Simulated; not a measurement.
Molecular dynamics on a 2×2×2 supercell (16 atoms) of TlI (Pm-3m), relaxed with r2SCAN+rVV10. Forces come from PBEsol in a PAW code: a Langevin thermostat at fixed volume, 200 K, steps of 2 fs. Spin polarisation is off, nuclei are classical, and the run is far too short for thermal averages.

```yaml
crystal:
  lattice:
    - [8.3728496958, 0.0, 0.0]
    - [0.0, 8.3728496958, 0.0]
    - [0.0, 0.0, 8.3728496958]
  atoms:
    - { symbol: Tl, position: [0.0, 0.0, 0.0] }
    - { symbol: I, position: [0.25, 0.25, 0.25] }
    - { symbol: Tl, position: [0.0, 0.0, 0.5] }
    - { symbol: I, position: [0.25, 0.25, 0.75] }
    - { symbol: Tl, position: [0.0, 0.5, 0.0] }
    - { symbol: I, position: [0.25, 0.75, 0.25] }
    - { symbol: Tl, position: [0.0, 0.5, 0.5] }
    - { symbol: I, position: [0.25, 0.75, 0.75] }
    - { symbol: Tl, position: [0.5, 0.0, 0.0] }
    - { symbol: I, position: [0.75, 0.25, 0.25] }
    - { symbol: Tl, position: [0.5, 0.0, 0.5] }
    - { symbol: I, position: [0.75, 0.25, 0.75] }
    - { symbol: Tl, position: [0.5, 0.5, 0.0] }
    - { symbol: I, position: [0.75, 0.75, 0.25] }
    - { symbol: Tl, position: [0.5, 0.5, 0.5] }
    - { symbol: I, position: [0.75, 0.75, 0.75] }
kpoints:
  mp_grid: { grid: [2, 2, 2] }
hamiltonian:
  xc: pbesol
scf:
  occupations: { method: fermi_dirac, width: 0.02 }
md:
  ensemble: nvt_langevin
  temperature: 200
  timestep: 2.0
  n_steps: 20
  initial_velocities: maxwell_boltzmann
  seed: 19
```

Run as `dft run input.yaml --threads 4 --pin off --max-ram 3686MiB --backend cpu --events-out ev --progress --plain --runs-dir out`.

Question: It ran on 4 threads of Arm Neoverse V1 (shared host). About how long did it take, and what peak of host memory did it reach?

Answer: About 2.9 min, with a peak of 2.3 GiB.

```csv
step,t (fs),T (K),free energy F from step 0 (meV/atom),kinetic energy (meV/atom),largest force (eV/Å)
0,0,188,0.0,24.2,0.00
1,2,176,0.0,22.8,0.00
2,4,175,0.0,22.7,0.01
3,6,193,0.0,25.0,0.01
4,8,202,0.1,26.1,0.02
5,10,199,0.1,25.8,0.02
6,12,206,0.1,26.7,0.03
7,14,198,0.2,25.6,0.03
8,16,193,0.2,24.9,0.04
9,18,206,0.3,26.7,0.05
10,20,215,0.3,27.8,0.05
11,22,213,0.4,27.6,0.06
12,24,221,0.5,28.5,0.07
13,26,230,0.6,29.8,0.08
14,28,213,0.7,27.6,0.08
15,30,222,0.9,28.7,0.09
16,32,230,1.0,29.7,0.10
17,34,225,1.1,29.1,0.11
18,36,206,1.3,26.6,0.11
19,38,210,1.4,27.2,0.12
20,40,197,1.6,25.4,0.13
```

The temperature starts at 188 K, is lowest at step 2 (175 K, 4 fs) and ends at 197 K. By the last step the atoms have moved 0.07 Å in the root mean square, the drift of the whole cell taken out, 0.11 Å at most.

Positions (Å) and forces (eV/Å) at step 20:
```
Tl   0.031   0.022   0.013    -0.010  -0.013  -0.028
I    2.181   2.144   2.056    -0.106  -0.072  -0.002
Tl   0.013  -0.037   4.152     0.013  -0.014   0.035
I    2.097   2.122   6.229    -0.026  -0.013   0.038
Tl  -0.095   4.243  -0.026     0.044   0.014  -0.003
I    2.083   6.270   2.058     0.010   0.030   0.037
Tl  -0.013   4.174   4.185     0.014   0.016   0.008
I    2.122   6.303   6.256    -0.070   0.019  -0.012
Tl   4.149  -0.018   0.001     0.016  -0.051  -0.007
I    6.306   2.135   2.103     0.068  -0.030   0.037
Tl   4.195   0.041   4.194    -0.014  -0.045   0.005
I    6.251   2.058   6.360     0.036  -0.009  -0.070
Tl   4.182   4.089   0.007    -0.027   0.071  -0.039
I    6.321   6.305   2.157    -0.029   0.021  -0.070
Tl   4.197   4.142   4.154    -0.008   0.060   0.035
I    6.230   6.263   6.270     0.088   0.016   0.036
```
